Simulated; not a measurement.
CrAgS2:

```
CELL_PARAMETERS angstrom
1.74870 1.00961 6.82700
-1.74870 1.00961 6.82700
0.00000 -2.01922 6.82700
ATOMIC_POSITIONS crystal
Ag 0.84400 0.84400 0.84400
Cr 0.00000 0.00000 0.00000
S 0.26590 0.26590 0.26590
S 0.72870 0.72870 0.72870
```

| Quantity | Value |
| --- | --- |
| Program | unnamed code |
| Task | relaxation of cell and atoms |
| Functional | BLYP |
| Dispersion | D3(BJ) |
| Potentials or basis | built-in PAW |
| Cutoff | 420 eV (not typed: the program's choice for these potentials) |
| k mesh | 9 × 9 × 9 |
| Occupations | fermi-dirac, width 0.05 eV |
| Spin | collinear spin, ferromagnetic start |
| Starting moments | [0.0, 3.0, 0.0, 0.0] μB |

At the start: volume 18.08 Å³/atom.

Question: Where does the relaxation end?

Answer: It ends after 5 steps and the volume is 17.93 Å³/atom (-0.8 %); space group R3m (No. 160, to 0.05 Å); moment 3.00 μB per cell.

The path:
| step | energy change (eV) | largest force (eV/Å) | volume (Å³) |
| --- | --- | --- | --- |
| 1 | 0.0000 | 0.4946 | 72.32 |
| 2 | -0.0117 | 0.0999 | 71.89 |
| 3 | -0.0130 | 0.0153 | 71.67 |
| 4 | -0.0130 | 0.0032 | 71.72 |
| 5 | -0.0128 | 0.0032 | 71.72 |

Final structure:
```
CELL_PARAMETERS angstrom
1.74245 1.00601 6.81913
-1.74245 1.00601 6.81913
0.00000 -2.01201 6.81913
ATOMIC_POSITIONS crystal
Ag 0.84490 0.84490 0.84490
Cr 0.99957 0.99957 0.99957
S 0.26663 0.26663 0.26663
S 0.72751 0.72751 0.72751
```

Caveat: the plane-wave basis is chosen anew once the cell has moved, so the energies of steps on either side of that aren't comparable; a cell with one magnetic atom can't hold antiferromagnetic order, which such compounds often take; the PAW data sets come from PBE, with cores solved anew for the run's functional, which leaves a small shift of forces and pressure.

Time and hardware: the BLYP+D3(BJ) cell relaxation behind this (4 atoms in its input) took 2 min of wall time on 2 threads of Arm Neoverse V1, with a peak memory of 0.64 GiB. The command was `dft run input.yaml --threads 2 --pin off --max-ram 5120MiB --backend cpu --events-out ev --progress --plain --runs-dir out`. The host was shared, and the program was a development build.
